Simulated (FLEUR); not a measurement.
LaP:

```
CELL_PARAMETERS angstrom
0.00000 3.01250 3.01250
3.01250 0.00000 3.01250
3.01250 3.01250 0.00000
ATOMIC_POSITIONS crystal
La 0.00000 0.00000 0.00000
P 0.50000 0.50000 0.50000
```

| Quantity | Value |
| --- | --- |
| Program | FLEUR MaX-R8.1 (later development tree) |
| Task | single point |
| Functional | PBEsol |
| Potentials or basis | all-electron |
| Basis | FLAPW |
| Kmax | 4.47 1/bohr |
| k mesh | 8 × 8 × 8 |
| Occupations | fermi-dirac, width 0.05 eV |
| Spin | no spin polarisation |
| Gmax | 13.9 1/bohr |
| Muffin-tin radii | La 2.66, P 2.19 bohr |
| lmax | La 10, P 9 |
| lnonsphr | La 10, P 9 |
| Local orbitals a species | La 5, P 4 |
| Max iterations | 60 |
| Mixing factor | 0.05 |
| Mixer | Anderson |
| Mixer history | 15 |

On this cell: largest force zero by symmetry; band gap on the k mesh none (metal or under the smearing width).

The same run follows on a disturbed copy (atoms moved at random, drawn with an rms of 0.05 Å):

```
La P
1.0
     0.00000    3.01250    3.01250
     3.01250    0.00000    3.01250
     3.01250    3.01250    0.00000
La P
1 1
Cartesian
  -0.0268 0.0263 0.0151
  3.0253 2.9864 2.9731
```

Task: What does the disturbed cell give?

Result: The energy (extrapolated to zero smearing) moves by +3.7 meV/atom; largest force 0.197 eV/Å; band gap on the k mesh none (metal or under the smearing width).

Forces on the atoms (eV/Å):
```
La   0.090 -0.121 -0.126
P   -0.090  0.121  0.126
```

Time and hardware: of two timed runs behind this (PBEsol single point; inputs of 2 atoms), the shorter took 77 s of wall time and the longer 28 min, on one thread of Arm Neoverse V2. Launch command: `inpgen -f crystal.txt -profile fastHighL; fleur_MPI`. The hosts were shared with other jobs.
